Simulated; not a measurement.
Crystal: Ta2O5.

```
Ta O
1.0
     4.41862   -3.32676    0.00000
     4.41862    3.32676    0.00000
    -4.17589    0.00000    4.45973
Ta O
2 5
Cartesian
  3.2268 -0.0887 3.9286
  1.4345 -0.0887 0.5311
  2.1661 1.6166 0.1387
  -0.3065 -0.0836 1.2206
  4.9678 -0.0836 3.2392
  2.4953 1.6166 4.3210
  2.3307 -0.2870 2.2299
```

The cell comes from a database or a generator and needn't be the stable form of this composition.

A run of the program on this cell left the log below. Logs are shortened: lines on timing, memory, paths and dates and some standing lists are left out, and cuts for length are marked.

```text
Warning: RAYON_NUM_THREADS=4 ignored (pool sized by the plan → 4); use --threads N
Ta: projections on atomic orbitals take those of the free atom [Kr 4d10 4f14] 5s2 5p6 5d3 6s2, of charge +0.00 (hamiltonian.pseudopotentials.projection_atoms); the dataset's partial waves leave at most 6.0e-5 of an orbital's norm unspanned inside its sphere
O: projections on atomic orbitals take those of the free atom [He] 2s2 2p4, of charge +0.00 (hamiltonian.pseudopotentials.projection_atoms); the dataset's partial waves leave at most 1.9e-8 of an orbital's norm unspanned inside its sphere
scf.n_extra_bands = 17 over 28 filled bands (N_el = 56.0): the run solves 45 bands
Engine: dft, aarch64-unknown-linux-gnu
Pseudopotentials: kind: paw
Pseudopotential: Ta, paw, valence charge 13, recommended cutoff 420 eV (normal), Ta.paw
Pseudopotential: O, paw, valence charge 6, recommended cutoff 420 eV (normal), O.paw
Functional definition: PBEsol
  exchange = pbesol_x
  correlation = pbesol_c
Crystal: 7 atoms, lattice volume = 131.114 Å³
Basis set: ecut = 420 eV, 2573 PW (Γ), exchange–correlation on 80×80×90 points (8 copies of the dense FFT grid, shifted against one another)
Bands: 45, of which v1, the nominal top of the filled ones, is band 28 counted from 1 (27 counted from 0)
Symmetry: 2 space group operations
Space group: C2 (ITA 5), of the structure as read, at distance tolerance 5.1e-5 Å
k-points: 68 of 216 (time reversal used)
Non-local potential: Ta, projectors of the file, l = 0: 3, l = 1: 2, l = 2: 2, l = 3: 1
Non-local potential: O, projectors of the file, l = 0: 2, l = 1: 2, l = 2: 1
PAW form: soft (Blöchl's): semilocal exchange-correlation on the pseudo side does not see the compensation charge
[... 35 lines left out ...]
  E_hubbard    = 11.994444  (on-site DFT+U / exact-exchange correction)
  E_vhub       = 7.494803  (the Hubbard potential's part of the band-sum identity)
  E_paw        = -17307.313654  (= ΣΔE_a)
  E_vpaw       = -409.397967  (= ΣTr[D̂ρ^β])
  E_aug_tail   = 0.012558  (compensation charges beyond the density's cutoff)
  E_ewald      = -2768.268272
  E_core_change = 0.603732  (= ΣΔE_core)
  E_smearing   = -0.000000  (= −TS)
  E_closure    = 0.000000  (closes the sum)
  Σ components = -22411.196389   (vs F -22411.196389, Δ=0.00e0)
--- Forces (eV/Å), atoms counted from 1 ---
  atom   1  Ta    -0.18674905    -0.03795186    -0.03363144
  atom   2  Ta     0.18674905    -0.03795186     0.03363144
  atom   3  O      0.05559664    -0.02247623    -0.11586476
  atom   4  O      0.08947895    -0.01640437    -0.47689858
  atom   5  O     -0.08947895    -0.01640437     0.47689858
  atom   6  O     -0.05559664    -0.02247623     0.11586476
  atom   7  O      0.00000000     0.15372845    -0.00000000
  max |Σ_I F_I| component: 6.35e-5 eV/Å
--- Stress (GPa, compression-positive) ---
       -1.554622       0.000000      -0.238438
        0.000000      -1.742016      -0.000000
       -0.238439      -0.000000      -2.968021
  P = ⅓ Tr σ = -2.0882 GPa (-20.882 kbar)
--- Band table (eV; the first three rows and the last of 68) ---
  k-point 0: bands = ["-64.9667", "-64.9528", "-31.6880", "-31.6068", "-31.5311", "-31.5222", "-31.4753", "-31.3101", "-13.9719", "-12.8806", "-12.8574", "-12.4747", "-12.2538", "-1.7075", "-1.0101", "-0.8988", "-0.1670", "0.1916", "0.2131", "0.4684", "0.6600", "1.3240", "1.9572", "2.3471", "2.3635", "2.5671", "3.1240", "3.2074", "7.4670", "7.5722", "8.0568", "8.4370", "8.7865", "9.8568", "10.0276", "11.2564", "11.6843", "11.8127", "13.8157", "13.9205", "14.6312", "15.5413", "15.8150", "15.9106", "15.9648"]
  k-point 1: bands = ["-64.9664", "-64.9528", "-31.6845", "-31.6073", "-31.5307", "-31.5259", "-31.4668", "-31.3187", "-13.9296", "-12.8806", "-12.8545", "-12.5009", "-12.2779", "-1.7097", "-1.0738", "-0.8987", "-0.1211", "-0.0423", "0.3944", "0.5279", "0.9223", "1.3206", "1.9765", "2.3076", "2.3719", "2.4786", "2.8958", "3.0635", "7.5317", "7.7622", "8.3188", "8.5318", "8.7411", "9.8009", "9.9187", "11.2373", "11.6061", "12.0149", "13.0706", "13.8920", "14.6166", "15.0843", "15.8437", "16.0751", "16.2434"]
  k-point 2: bands = ["-64.9656", "-64.9531", "-31.6773", "-31.6083", "-31.5339", "-31.5283", "-31.4480", "-31.3391", "-13.8384", "-12.8809", "-12.8461", "-12.5538", "-12.3360", "-1.7087", "-1.2116", "-0.9021", "-0.1548", "0.1479", "0.3270", "0.7657", "1.2351", "1.3875", "1.8717", "2.1975", "2.3020", "2.3867", "2.6452", "2.7711", "7.6175", "8.0433", "8.5860", "8.7644", "9.0103", "9.6039", "9.7405", "11.2351", "11.5788", "11.9033", "12.4529", "13.8819", "14.5465", "14.7372", "15.3598", "15.6396", "16.4112"]
  k-point 67: bands = ["-64.9651", "-64.9517", "-31.6648", "-31.6236", "-31.5589", "-31.5100", "-31.4288", "-31.3545", "-13.5971", "-12.9335", "-12.8699", "-12.8496", "-12.2460", "-1.6901", "-1.2248", "-0.8971", "-0.2677", "0.0060", "0.6459", "0.7505", "1.0705", "1.3317", "1.6991", "1.7401", "2.2843", "2.7692", "3.0064", "3.0693", "7.2204", "8.0053", "8.6625", "8.7741", "9.4161", "10.0863", "10.7528", "10.8666", "11.3601", "11.7226", "11.9617", "13.7292", "14.1158", "14.2938", "14.8556", "15.2016", "16.0040"]
Occupation matrices written to <dir>
```

Q: Write the input and the command behind it.

A: Band structure with PBEsol+U, no spin polarisation. The files as run (others can give the same):

input.yaml
```yaml
crystal:
  lattice:
    - [4.418622, -3.326762, 0.0]
    - [4.418622, 3.326762, 0.0]
    - [-4.175894, 0.0, 4.459733]
  atoms:
    - { symbol: Ta, position: [0.794734, 0.768067, 0.880912] }
    - { symbol: Ta, position: [0.231933, 0.205266, 0.119088] }
    - { symbol: O, position: [0.016837, 0.502783, 0.031111] }
    - { symbol: O, position: [0.107214, 0.082077, 0.273689] }
    - { symbol: O, position: [0.917923, 0.892786, 0.726311] }
    - { symbol: O, position: [0.497217, 0.983163, 0.968889] }
    - { symbol: O, position: [0.54314, 0.45686, 0.5] }
hamiltonian:
  xc: pbesol
  pseudopotentials: { kind: paw }
  hubbard: { sites: [{ species: Ta, l: d, u_eff: 6.2 }] }
kpoints:
  mp_grid: { grid: [6, 6, 6] }
  band_path:
    path:
      - [[0.0, -0.5, 0.5], [0.0, 0.0, 0.0], [-0.5, 0.0, 0.0]]
      - [[-0.5, -0.5, 0.5], [0.0, 0.0, 0.0], [0.5, 0.0, -0.5]]
      - [[0.5, -0.5, 0.0], [0.0, 0.0, 0.0], [0.0, 0.0, -0.5]]
      - [[0.0, -0.5, 0.0], [0.0, 0.0, 0.0]]
    npoints: 10
scf:
  occupations: { method: fermi_dirac, width: 0.05 }
  n_extra_bands: 17
output:
  forces: true
  stress: true
  eigenvalues: true
  fatbands: true
```

Potentials or basis: built-in PAW.
Run with:
```sh
$ dft run input.yaml --threads 4 --pin off --max-ram 11264MiB --backend cpu --events-out ev --progress --plain --runs-dir out
```

Caveat: the pressure holds a Pulay correction of +0.5 GPa for the finite cutoff; spin-orbit coupling is left out, which moves the levels of the heavy elements; the PAW data sets come from PBE, with cores solved anew for the run's functional, which leaves a small shift of forces and pressure.

Timing: the PBEsol+U band structure behind this (7 atoms in its input) took 25 s (wall time) on 4 threads of Arm Neoverse V1, with a peak memory of 0.75 GiB. The host was shared, so the time is rough. The program was a development build.
